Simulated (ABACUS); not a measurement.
Crystal: ScIn3.

```xyz
4
Lattice="4.4600 0.0000 0.0000 0.0000 4.4600 0.0000 0.0000 0.0000 4.4600" Properties=species:S:1:pos:R:3 pbc="T T T"
In    2.2300    2.2300    0.0000
In    2.2300    0.0000    2.2300
In    0.0000    2.2300    2.2300
Sc    0.0000    0.0000    0.0000
```

| Quantity | Value |
| --- | --- |
| Program | ABACUS 3.10.1 |
| Task | single point |
| Functional | PBE |
| Potentials or basis | PseudoDojo NC SR 0.4.1 PBE standard |
| Cutoff | 1075 eV |
| Density cutoff | 4299 eV |
| Basis | plane waves |
| k mesh | 6 × 6 × 6 |
| Occupations | fermi-dirac, width 0.05 eV |
| Spin | no spin polarisation |

On this cell: pressure 3.4 GPa; largest force zero by symmetry; band gap on the k mesh none (metal or under the smearing width).

The same run follows on a disturbed copy (atoms moved at random, drawn with an rms of 0.05 Å):

```
CELL_PARAMETERS angstrom
4.46000 0.00000 0.00000
0.00000 4.46000 0.00000
0.00000 0.00000 4.46000
ATOMIC_POSITIONS crystal
In 0.50458 0.49369 0.98854
In 0.50669 0.00153 0.50090
In 0.99854 0.51103 0.50317
Sc 0.99874 0.99619 0.01711
```

Q: What changes?

A: The energy (extrapolated to zero smearing) moves by +7.9 meV/atom; pressure 3.5 GPa; largest force 0.389 eV/Å; band gap on the k mesh none (metal or under the smearing width).

Forces on the atoms (eV/Å):
```
In  -0.145  0.056  0.276
In  -0.180  0.025  0.041
In   0.164 -0.221  0.007
Sc   0.161  0.140 -0.325
```

Stress tensor (GPa, compression positive):
```
 3.50 -0.04 -0.10
-0.04  3.52 -0.08
-0.10 -0.08  3.62
```

Caveats: there are fewer bands than atomic start orbitals, so a level may be missed at k points of high symmetry.

Of two timed runs behind this (PBE single point; inputs of 4 atoms), the shorter needed 17 s of wall time and the longer 82 s, on 4 MPI ranks of Intel Xeon 6975P-C (Granite Rapids). Launch command: `OMP_NUM_THREADS=1 mpirun -np 4 abacus > log`. The hosts were shared with other jobs.
